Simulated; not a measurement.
# HfN (Fm-3m): further runs

Aim: see how the results for HfN move with the level of theory and the settings. Levels: PBE, LDA, LDA+U. Tasks: single point, relaxation of cell and atoms.

Everything below comes from runs of the program. Logs are shortened: lines on timing, memory, paths and dates and some standing lists are left out, and cuts for length are marked.

## 1. The crystal as given

Symmetry: Fm-3m, No. 225, cubic system. Conventional cell: a = 4.512 Å, b = 4.512 Å, c = 4.512 Å, α = 90.00°, β = 90.00°, γ = 90.00°. Hf (site symmetry m-3m) has 6 N at 2.26 Å as nearest neighbours. Around N (site symmetry m-3m) lie 6 Hf at 2.26 Å.

## 2. Single point, PBE (strain = -0.01)

Input file input.yaml:

```yaml
crystal:
  lattice:
    - [-0.01128, 2.256, 2.256]
    - [2.256, -0.01128, 2.256]
    - [2.24472, 2.24472, 0.0]
  atoms:
    - { symbol: Hf, position: [0.0, 0.0, 0.0] }
    - { symbol: "N", position: [0.5, 0.5, 0.5] }
kpoints:
  mp_grid: { grid: [10, 10, 10] }
scf:
  occupations: { method: fermi_dirac, width: 0.05 }
hamiltonian:
  xc: pbe
  pseudopotentials: { kind: all_electron, lapw: { basis_error: 0.001 } }
output:
  forces: true
  stress: true
  eigenvalues: true
```

Potentials or basis: all-electron LAPW, scalar-relativistic.

On the command line:

```bash
$ dft run input.yaml --threads 1 --pin off --max-ram 3072MiB --backend cpu --events-out ev --progress --plain --runs-dir out
```

The program printed:

```text
Warning: RAYON_NUM_THREADS=1 ignored (pool sized by the plan → 1); use --threads N
LAPW: plane waves up to 9.495 Å⁻¹, error target 1.0e-3 eV per atom; small_component_spin mean_spin; N in spheres of 0.953 Å, 7 of its electrons in bands, Dirac shells []; Hf in spheres of 1.303 Å, 42 of its electrons in bands, Dirac shells [] (how accurate: hamiltonian.pseudopotentials.lapw.basis_error, Limitations)
Engine: dft, aarch64-unknown-linux-gnu
Pseudopotentials: kind: all_electron
Pseudopotential: Hf, LAPW, valence charge 42, lapw/all_electron/scalar/gaussian/Hf, Koelling and Harmon's equation, gaussian nucleus
Pseudopotential: N, LAPW, valence charge 7, lapw/all_electron/scalar/gaussian/N, Koelling and Harmon's equation, gaussian nucleus
Functional definition: PBE
  parameter kappa = 0.804
  parameter beta = 0.06672455060314922
  exchange = pbe_x(kappa = kappa, mu = beta*pi^2/3)
  correlation = pbe_c(beta = beta)
Crystal: 2 atoms, lattice volume = 22.963 Å³
Basis set: ecut = 343.52306062416096 eV, 331 PW (Γ), exchange–correlation at level 2
Bands: 30, of which v1, the nominal top of the filled ones, is band 25 counted from 1 (24 counted from 0)
Symmetry: 8 space group operations
Space group: Immm (ITA 71), of the structure as read, at distance tolerance 2.8e-5 Å
k-points: 171 of 1000
Non-local potential: Hf, projectors of the file, none
Non-local potential: N, projectors of the file, none
Initial density: superposition of atomic densities (chi_scale 0.1, normalization cell, long waves kept (reshape's long-wave potential 0.00 eV rms))
Initial wavefunctions: plane waves of lowest kinetic energy (no species holds an atomic orbital)
Functional: x = pbe(κ = 0.804, μ = 0.2195149727645171), c = pbe(β = 0.06672455060314922)
iter 1 solved again at ethr=9.47e-3 eV; its pass at ethr=1.00e-1 eV (dr2=4.64e0 eV) is discarded
SCF iter   1: F=—  HF=-411745.641330 eV  |F-HF|=—  |Δ(HF+E_count)|=         —  Δρ=1.25e-1  dr2=4.64e0  ethr=9.47e-3  ⟨swp⟩=2.0  Hψ=31936  notcnv=0
preconditioner: auto → Kerker (q_TF=auto, 3.096 Å⁻¹)  [metal: Δε(μ)=0.075 eV  Ē_g=19.227 eV  σ=0.050 eV  W_gap=0.32  n_scr=14 (ndim 8)  ℏωp=41.7 eV  f_vac=0.000  D(μ)=0.37/eV (n_scr^D=0)]
iter 2 solved again at ethr=4.25e-4 eV; its pass at ethr=9.47e-3 eV (dr2=2.08e-1 eV) is discarded
SCF iter   2: F=—  HF=-411743.749907 eV  |F-HF|=—  |Δ(HF+E_count)|=    1.89e0  Δρ=2.79e-2  dr2=2.08e-1  ethr=4.25e-4  ⟨swp⟩=2.0  Hψ=25861  notcnv=0
SCF iter   3: F=—  HF=-411743.737728 eV  |F-HF|=—  |Δ(HF+E_count)|=         —  Δρ=3.33e-2  dr2=3.66e-1  ethr=4.25e-4  ⟨swp⟩=2.0  Hψ=16192  notcnv=0
the basis was enlarged: its passes take 332.7 KiB over the memory plan, 1 of 1 planned eigensolver slots
SCF iter   4: F=—  HF=-411743.768152 eV  |F-HF|=—  |Δ(HF+E_count)|=   3.04e-2  Δρ=1.59e-2  dr2=8.43e-2  ethr=4.25e-4  ⟨swp⟩=2.0  Hψ=15569  notcnv=0
SCF iter   5: F=—  HF=-411743.685755 eV  |F-HF|=—  |Δ(HF+E_count)|=   8.24e-2  Δρ=4.20e-3  dr2=1.67e-3  ethr=1.72e-4  ⟨swp⟩=2.0  Hψ=15405  notcnv=0
SCF iter   6: F=—  HF=-411743.684857 eV  |F-HF|=—  |Δ(HF+E_count)|=   8.98e-4  Δρ=2.15e-3  dr2=1.62e-3  ethr=3.41e-6  ⟨swp⟩=3.0  Hψ=15788  notcnv=0
SCF iter   7: F=—  HF=-411743.684542 eV  |F-HF|=—  |Δ(HF+E_count)|=   3.15e-4  Δρ=5.24e-4  dr2=7.44e-5  ethr=3.30e-6  ⟨swp⟩=2.0  Hψ=15340  notcnv=0
SCF iter   8: F=—  HF=-411743.684548 eV  |F-HF|=—  |Δ(HF+E_count)|=   6.17e-6  Δρ=1.71e-4  dr2=8.53e-6  ethr=1.52e-7  ⟨swp⟩=2.0  Hψ=15340  notcnv=0
SCF iter   9: F=—  HF=-411743.684546 eV  |F-HF|=—  |Δ(HF+E_count)|=   2.59e-6  Δρ=4.60e-5  dr2=5.37e-7  ethr=1.74e-8  ⟨swp⟩=2.0  Hψ=15343  notcnv=0
SCF iter  10: F=-411743.684545 eV  HF=-411743.684545 eV  |F-HF|=3.84e-9  |Δ(HF+E_count)|=   7.74e-8  Δρ=8.89e-6  dr2=1.44e-8  ethr=1.10e-9  ⟨swp⟩=2.3  Hψ=15421  notcnv=0
SCF 1 converged in 10 iterations: F = -411743.684545 eV  dr2 = 1.44e-8
SCF converged after 10 iterations
Free energy (F): -411743.684545 eV
Harris-Foulkes:  -411743.684545 eV  (|F-HF|=3.84e-9)
Internal energy: -411743.678203 eV  (E = F + TS)
E sigma→0 (E₀):  -411743.681374 eV
Entropy (-TS):   -0.006343 eV (-3.171 meV/atom)
Fermi energy:    24.392159 eV
--- Per-component energies (eV) ---
  E_band       = -4386.411280
  E_kinetic    = 457970.541442
  E_xc         = -8605.579850
  E_electrostatic = -861108.639795  (all electrons and nuclei)
  E_smearing   = -0.006343  (= −TS)
  E_closure    = 0.000000  (closes the sum)
  E_atoms      = -411724.663545  (free atoms, spherical and without spin; not in F)
  Σ components = -411743.684545   (vs F -411743.684545, Δ=0.00e0)
  Basis errors (estimates in eV, not in F): energy 3.3e-4 per atom: plane waves 2.9e-4 (1.6e-4 summed), levels above the bands 1.2e-80, relativity 6.7e-8, radial functions 3.9e-5, core shells 4.9e-7; eigenvalues (radial functions only) 5.7e-6; not estimated: angular momenta, meshes, grids; target (lapw.basis_error) 1.0e-3; muffin-tin radii N 0.953 Å, Hf 1.303 Å
--- Forces (eV/Å), atoms counted from 1 ---
  atom   1  Hf     0.00000000     0.00000000     0.00000000
  atom   2  N      0.00000000     0.00000000     0.00000000
  max |Σ_I F_I| component: 9.86e-32 eV/Å
--- Stress (GPa, compression-positive) ---
        6.653557       1.019461      -0.000000
        1.019461       6.653557      -0.000000
       -0.000000      -0.000000       6.706820
  P = ⅓ Tr σ = 6.6713 GPa (66.713 kbar)
--- Band table (eV; the first three rows and the last of 171) ---
  k-point 0: bands = ["-353.4321", "-349.8404", "-349.8392", "-349.8379", "-177.7072", "-177.7068", "-177.7053", "-177.7038", "-177.7029", "-38.3765", "-6.7835", "-6.7783", "-6.7721", "6.7926", "11.6790", "11.6802", "11.6818", "11.7135", "11.8142", "11.8146", "11.8150", "21.3719", "21.3966", "21.4231", "23.8980", "23.9714", "24.0553", "26.1467", "26.3087", "26.3089"]
  k-point 1: bands = ["-353.4321", "-349.8404", "-349.8392", "-349.8379", "-177.7072", "-177.7068", "-177.7053", "-177.7038", "-177.7029", "-38.3704", "-6.8773", "-6.7918", "-6.7853", "7.0178", "11.6838", "11.6876", "11.6893", "11.7185", "11.8069", "11.8076", "11.8152", "20.4888", "20.8016", "20.8441", "24.2293", "24.2347", "24.3438", "26.8577", "27.0585", "27.0588"]
  k-point 2: bands = ["-353.4321", "-349.8404", "-349.8392", "-349.8379", "-177.7072", "-177.7068", "-177.7053", "-177.7038", "-177.7029", "-38.3545", "-7.1367", "-6.8137", "-6.8089", "7.6173", "11.6991", "11.7109", "11.7122", "11.7332", "11.7888", "11.7899", "11.8160", "18.8052", "19.7634", "19.8168", "24.6212", "25.0665", "25.1628", "28.3103", "28.7351", "28.7388"]
  k-point 170: bands = ["-353.4321", "-349.8404", "-349.8392", "-349.8379", "-177.7072", "-177.7068", "-177.7053", "-177.7038", "-177.7029", "-38.2936", "-7.5844", "-7.1021", "-7.0811", "7.8663", "11.7284", "11.7296", "11.7434", "11.7680", "11.7736", "11.7742", "11.7923", "18.8983", "20.4994", "20.6553", "20.7307", "28.4540", "29.8859", "29.8937", "29.9592", "32.3902"]
```

Wall time 47 s (1 thread of Arm Neoverse V1, shared host); peak memory 0.63 GiB.

Results:

| Quantity | Value |
| --- | --- |
| Free energy | -411743.6845 eV |
| Pressure | 6.7 GPa |
| Band gap on the k mesh | none (metal or under the smearing width) |

Levels at points of the mesh, in eV from the Fermi level:
```tsv
k point	band 21	band 22	band 23	band 24	band 25	band 26	band 27	band 28
(0.00, 0.00, 0.00)	-12.58	-3.02	-3.00	-2.97	-0.49	-0.42	-0.34	1.75
(0.00, 0.00, -0.50)	-12.43	-8.97	-6.35	-6.28	3.22	3.63	3.77	4.40
(0.00, -0.50, 0.00)	-12.43	-8.99	-6.29	-6.22	3.17	3.59	3.69	4.43
(0.00, -0.50, -0.50)	-12.60	-5.49	-3.89	-3.70	-3.70	4.06	5.47	5.50
(-0.50, -0.50, 0.00)	-12.60	-5.49	-3.89	-3.74	-3.66	4.06	5.49	5.50
```

## 3. Single point, PBE (strain = 0.01)

input.yaml: that of step 2 with these lines changed.

```diff
@@ -2,5 +2,5 @@
   lattice:
-    - [-0.01128, 2.256, 2.256]
-    - [2.256, -0.01128, 2.256]
-    - [2.24472, 2.24472, 0.0]
+    - [0.01128, 2.256, 2.256]
+    - [2.256, 0.01128, 2.256]
+    - [2.26728, 2.26728, 0.0]
   atoms:
```

Potentials or basis: all-electron LAPW, scalar-relativistic.

On the command line:

```bash
$ dft run input.yaml --threads 1 --pin off --max-ram 3072MiB --backend cpu --events-out ev --progress --plain --runs-dir out
```

The program printed:

```text
Warning: RAYON_NUM_THREADS=1 ignored (pool sized by the plan → 1); use --threads N
LAPW: plane waves up to 9.495 Å⁻¹, error target 1.0e-3 eV per atom; small_component_spin mean_spin; N in spheres of 0.953 Å, 7 of its electrons in bands, Dirac shells []; Hf in spheres of 1.303 Å, 42 of its electrons in bands, Dirac shells [] (how accurate: hamiltonian.pseudopotentials.lapw.basis_error, Limitations)
[... 9 set-up lines as earlier in the session ...]
Crystal: 2 atoms, lattice volume = 22.963 Å³
Basis set: ecut = 343.52306062416096 eV, 331 PW (Γ), exchange–correlation at level 2
Bands: 30, of which v1, the nominal top of the filled ones, is band 25 counted from 1 (24 counted from 0)
[... 2 set-up lines as earlier in the session ...]
k-points: 171 of 1000
[... 29 lines left out ...]
  E_kinetic    = 457970.541434
  E_xc         = -8605.579849
  E_electrostatic = -861108.639787  (all electrons and nuclei)
  E_smearing   = -0.006343  (= −TS)
  E_closure    = 0.000000  (closes the sum)
  E_atoms      = -411724.663545  (free atoms, spherical and without spin; not in F)
  Σ components = -411743.684545   (vs F -411743.684545, Δ=0.00e0)
  Basis errors (estimates in eV, not in F): energy 3.3e-4 per atom: plane waves 2.9e-4 (1.6e-4 summed), levels above the bands 1.2e-80, relativity 6.7e-8, radial functions 3.9e-5, core shells 4.9e-7; eigenvalues (radial functions only) 5.7e-6; not estimated: angular momenta, meshes, grids; target (lapw.basis_error) 1.0e-3; muffin-tin radii N 0.953 Å, Hf 1.303 Å
--- Forces (eV/Å), atoms counted from 1 ---
  atom   1  Hf     0.00000000     0.00000000    -0.00000000
  atom   2  N      0.00000000     0.00000000     0.00000000
  max |Σ_I F_I| component: 1.58e-30 eV/Å
--- Stress (GPa, compression-positive) ---
        6.653557      -1.019463      -0.000000
       -1.019463       6.653557       0.000000
       -0.000000       0.000000       6.706820
  P = ⅓ Tr σ = 6.6713 GPa (66.713 kbar)
--- Band table (eV; the first three rows and the last of 171) ---
  k-point 0: bands = ["-353.4321", "-349.8404", "-349.8392", "-349.8379", "-177.7072", "-177.7068", "-177.7053", "-177.7038", "-177.7029", "-38.3765", "-6.7835", "-6.7783", "-6.7721", "6.7926", "11.6790", "11.6802", "11.6818", "11.7135", "11.8142", "11.8146", "11.8150", "21.3719", "21.3966", "21.4231", "23.8980", "23.9714", "24.0553", "26.1467", "26.3087", "26.3089"]
  k-point 1: bands = ["-353.4321", "-349.8404", "-349.8392", "-349.8379", "-177.7072", "-177.7068", "-177.7053", "-177.7038", "-177.7029", "-38.3706", "-6.8830", "-6.7879", "-6.7807", "7.0160", "11.6819", "11.6883", "11.6902", "11.7186", "11.8074", "11.8081", "11.8146", "20.4414", "20.8245", "20.8682", "24.1856", "24.2942", "24.3839", "26.8327", "27.0472", "27.0472"]
  k-point 2: bands = ["-353.4321", "-349.8404", "-349.8392", "-349.8379", "-177.7072", "-177.7068", "-177.7053", "-177.7038", "-177.7029", "-38.3554", "-7.1380", "-6.8084", "-6.8029", "7.6117", "11.6966", "11.7112", "11.7128", "11.7334", "11.7900", "11.7911", "11.8154", "18.7619", "19.7984", "19.8534", "24.6259", "25.1001", "25.2002", "28.2669", "28.7081", "28.7126"]
  k-point 170: bands = ["-353.4321", "-349.8404", "-349.8392", "-349.8379", "-177.7072", "-177.7068", "-177.7053", "-177.7038", "-177.7029", "-38.2936", "-7.5844", "-7.1021", "-7.0811", "7.8663", "11.7284", "11.7296", "11.7434", "11.7680", "11.7736", "11.7742", "11.7923", "18.8983", "20.4994", "20.6553", "20.7307", "28.4540", "29.8859", "29.8937", "29.9592", "32.3902"]
```

Wall time 51 s (1 thread of Arm Neoverse V1, shared host); peak memory 0.63 GiB.

Results:

* Free energy: -411743.6845 eV
* Pressure: 6.7 GPa
* Band gap on the k mesh: none (metal or under the smearing width)

## 4. Relaxation of cell and atoms, LDA

Input file input.yaml:

```yaml
crystal:
  lattice:
    - [0.0, 2.256, 2.256]
    - [2.256, 0.0, 2.256]
    - [2.256, 2.256, 0.0]
  atoms:
    - { symbol: Hf, position: [0.0, 0.0, 0.0] }
    - { symbol: "N", position: [0.5, 0.5, 0.5] }
kpoints:
  mp_grid: { grid: [10, 10, 10] }
scf:
  occupations: { method: fermi_dirac, width: 0.05 }
hamiltonian:
  xc: lda
  pseudopotentials: { kind: all_electron, lapw: { basis_error: 0.001 } }
output:
  forces: true
  stress: true
relax:
  f_tol: 0.005
  max_steps: 60
  cell: {}
```

On the command line:

```bash
$ dft run input.yaml --threads 1 --pin off --max-ram 3072MiB --backend cpu --events-out ev --progress --plain --runs-dir out
```

It took 41 s on 1 thread of Arm Neoverse V1, shared host; peak memory 0.34 GiB.

It converged, with:

```yaml
Free_energy: -411489.8787 eV
Relaxed_volume: 11.15 Å³/atom
Relaxed_cell: a = 3.160 Å, b = 3.160 Å, c = 3.160 Å, α = 60.00°, β = 60.00°, γ = 60.00°
Space_group_after_relaxing_to_0.05_Å: Fm-3m (No. 225)
Energy_gained_by_relaxing: 8.6 meV/atom
Ionic_steps: 5
Pressure_after_relaxing: 0.0 GPa
```

The path:
```
step  energy change (eV)  largest force (eV/Å)  volume (Å³)
   1              0.0000                0.0000        22.96
   2             -0.0121                0.0000        21.97
   3             -0.0172                0.0000        22.33
   4             -0.0172                0.0000        22.31
   5             -0.0172                0.0000        22.31
```

Final structure:
```cif
data_structure
_symmetry_space_group_name_H-M 'P 1'
_symmetry_Int_Tables_number 1
_cell_length_a 3.1599
_cell_length_b 3.1599
_cell_length_c 3.1599
_cell_angle_alpha 60.000
_cell_angle_beta 60.000
_cell_angle_gamma 60.000
_cell_volume 22.31
loop_
_atom_site_label
_atom_site_type_symbol
_atom_site_fract_x
_atom_site_fract_y
_atom_site_fract_z
_atom_site_occupancy
Hf1 Hf 0.00000 0.00000 0.00000 1
N1 N 0.50000 0.50000 0.50000 1
```

The run has no spin-orbit coupling, so splittings on Hf are missing. LDA usually gives volumes a few per cent too small.

[end of part 1 of 2]
